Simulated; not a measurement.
# Band structure of Ca2AsI

```xyz
4
Lattice="2.1985 1.2693 7.4300 -2.1985 1.2693 7.4300 0.0000 -2.5386 7.4300" Properties=species:S:1:pos:R:3 pbc="T T T"
Ca    0.0000    0.0000    5.1557
Ca    0.0000    0.0000   17.1343
As    0.0000    0.0000   11.1450
I     0.0000    0.0000    0.0000
```

Atom numbers follow the list: Ca1, Ca2, As3, I4.

The cell is COD entry 1538039, as deposited and not checked against the literature; nothing was relaxed.

Spin–orbit coupling is left out, though it moves levels of the heavy atoms by tenths of an eV or more.

These are results of DFT, PBE, all-electron LAPW, scalar-relativistic, not measurements.

Settings: a Γ-centred 7×7×7 k mesh, Fermi–Dirac smearing of 0.03 eV, basis error target 1 meV/atom, no spin polarisation.

Points in fractions of the reciprocal vectors of this cell: Γ (0, 0, 0), T (0.5, 0.5, 0.5), H2 (0.814, 0.186, 0.5), H0 (0.5, -0.186, 0.186), L (0.5, 0, 0), S0 (0.343, -0.343, 0), S2 (0.657, 0, 0.343), F (0.5, 0, 0.5). The path joins them by straight lines in the order Γ–T–H2–H0–L–Γ–S0–S2–F; legs that retrace an earlier one aren't tabulated. Energies are in eV from the top of the valence band.

(1) Metal or insulator at this level of theory?

(2) Tabulate bands 30 to 37, counted from the lowest band of the run, along the path.

## Answers

(1) An insulator or semiconductor: gap 1.55 eV, indirect from Γ to F (0.5, 0, 0.5).

(2) 
```csv
k (1/Å),point,band 30,band 31,band 32,band 33,band 34,band 35,band 36,band 37
0.00,Γ,-2.45,-2.45,-0.50,0.00,0.00,2.19,2.99,2.99
0.06,,-2.44,-2.44,-0.56,-0.01,-0.01,2.23,3.00,3.00
0.12,,-2.44,-2.44,-0.73,-0.03,-0.03,2.33,3.03,3.03
0.18,,-2.43,-2.43,-0.94,-0.06,-0.06,2.41,3.08,3.08
0.24,,-2.42,-2.42,-1.17,-0.10,-0.10,2.45,3.14,3.14
0.30,,-2.42,-2.42,-1.38,-0.13,-0.13,2.47,3.20,3.20
0.36,,-2.41,-2.41,-1.52,-0.15,-0.15,2.47,3.24,3.24
0.42,T,-2.41,-2.41,-1.58,-0.16,-0.16,2.47,3.26,3.26
0.55,,-2.60,-2.44,-1.48,-0.26,-0.17,2.57,3.25,3.25
0.68,,-3.01,-2.54,-1.27,-0.50,-0.20,2.64,3.09,3.36
0.81,,-3.45,-2.70,-1.02,-0.81,-0.29,2.50,2.91,3.51
0.94,,-3.66,-2.93,-1.10,-0.76,-0.45,2.35,2.75,3.67
1.06,,-3.60,-3.20,-1.31,-0.68,-0.55,2.33,2.67,3.86
1.19,,-3.55,-3.46,-1.41,-0.96,-0.43,2.49,2.70,3.85
1.32,H2,-3.77,-3.45,-1.36,-1.25,-0.42,2.81,2.84,3.76
1.36,,-3.79,-3.44,-1.35,-1.28,-0.43,2.80,2.91,3.73
1.40,,-3.80,-3.44,-1.34,-1.30,-0.43,2.77,2.99,3.67
1.45,,-3.81,-3.44,-1.33,-1.31,-0.43,2.76,3.04,3.63
1.49,,-3.81,-3.44,-1.33,-1.31,-0.43,2.76,3.04,3.63
1.53,,-3.80,-3.44,-1.34,-1.30,-0.43,2.77,2.99,3.67
1.58,,-3.79,-3.44,-1.35,-1.28,-0.43,2.80,2.91,3.73
1.62,H0,-3.77,-3.45,-1.36,-1.25,-0.42,2.81,2.84,3.76
1.69,,-3.85,-3.43,-1.42,-1.25,-0.46,2.94,3.04,3.58
1.77,,-3.68,-3.42,-1.58,-1.09,-0.51,2.97,3.27,3.42
1.85,,-3.47,-3.43,-1.72,-0.89,-0.56,2.81,3.47,3.51
1.92,,-3.44,-3.25,-1.84,-0.69,-0.62,2.58,3.54,3.64
2.00,,-3.46,-3.06,-1.94,-0.67,-0.49,2.38,3.28,3.67
2.07,,-3.46,-2.92,-2.00,-0.71,-0.36,2.25,3.08,3.68
2.15,L,-3.47,-2.86,-2.02,-0.72,-0.30,2.20,3.00,3.69
2.27,,-3.51,-2.85,-1.93,-0.73,-0.29,2.21,3.02,3.64
2.39,,-3.62,-2.79,-1.70,-0.72,-0.26,2.28,3.09,3.56
2.51,,-3.70,-2.71,-1.39,-0.69,-0.21,2.38,3.17,3.46
2.63,,-3.29,-2.62,-1.02,-0.63,-0.15,2.53,3.12,3.42
2.75,,-2.88,-2.53,-0.65,-0.52,-0.08,2.66,2.92,3.30
2.87,,-2.57,-2.47,-0.53,-0.19,-0.02,2.40,2.94,3.07
2.99,Γ,-2.45,-2.45,-0.50,0.00,0.00,2.19,2.99,2.99
3.13,,-2.61,-2.48,-0.52,-0.26,-0.03,2.48,2.93,3.10
3.27,,-3.01,-2.58,-0.75,-0.58,-0.13,2.79,2.92,3.28
3.41,,-3.47,-2.77,-1.19,-0.64,-0.28,2.70,3.24,3.28
3.55,,-3.64,-3.02,-1.49,-0.70,-0.48,2.76,3.15,3.55
3.69,,-3.50,-3.33,-1.62,-0.87,-0.55,2.99,3.08,3.63
3.83,,-3.66,-3.43,-1.55,-1.12,-0.50,3.03,3.33,3.34
3.97,S0,-3.81,-3.44,-1.33,-1.32,-0.43,2.76,3.05,3.62
4.01,,-3.83,-3.44,-1.33,-1.32,-0.44,2.79,3.04,3.62
4.05,,-3.84,-3.44,-1.34,-1.31,-0.44,2.83,3.00,3.65
4.09,,-3.85,-3.44,-1.35,-1.31,-0.44,2.88,2.95,3.68
4.13,,-3.85,-3.44,-1.35,-1.31,-0.44,2.88,2.95,3.68
4.17,,-3.84,-3.44,-1.34,-1.31,-0.44,2.83,3.00,3.65
4.21,,-3.83,-3.44,-1.33,-1.32,-0.44,2.79,3.04,3.62
4.25,S2,-3.81,-3.44,-1.33,-1.32,-0.43,2.76,3.05,3.62
4.32,,-3.66,-3.46,-1.40,-1.16,-0.41,2.53,3.03,3.70
4.38,,-3.49,-3.49,-1.46,-0.99,-0.40,2.30,3.01,3.78
4.45,,-3.52,-3.31,-1.51,-0.81,-0.39,2.09,2.98,3.68
4.51,,-3.55,-3.14,-1.54,-0.62,-0.39,1.89,2.94,3.41
4.57,,-3.57,-2.99,-1.56,-0.46,-0.39,1.72,2.90,3.19
4.64,,-3.59,-2.90,-1.57,-0.39,-0.34,1.59,2.85,3.07
4.70,F,-3.59,-2.86,-1.58,-0.39,-0.30,1.55,2.83,3.03
```

The run behind this (4 atoms in its input) took 82 s on one thread (processor not recorded). Launch command: `dft run input.yaml --threads 1 --pin off --max-ram 3072MiB --backend cpu --events-out ev --progress --plain --runs-dir out`. The program was a development build.
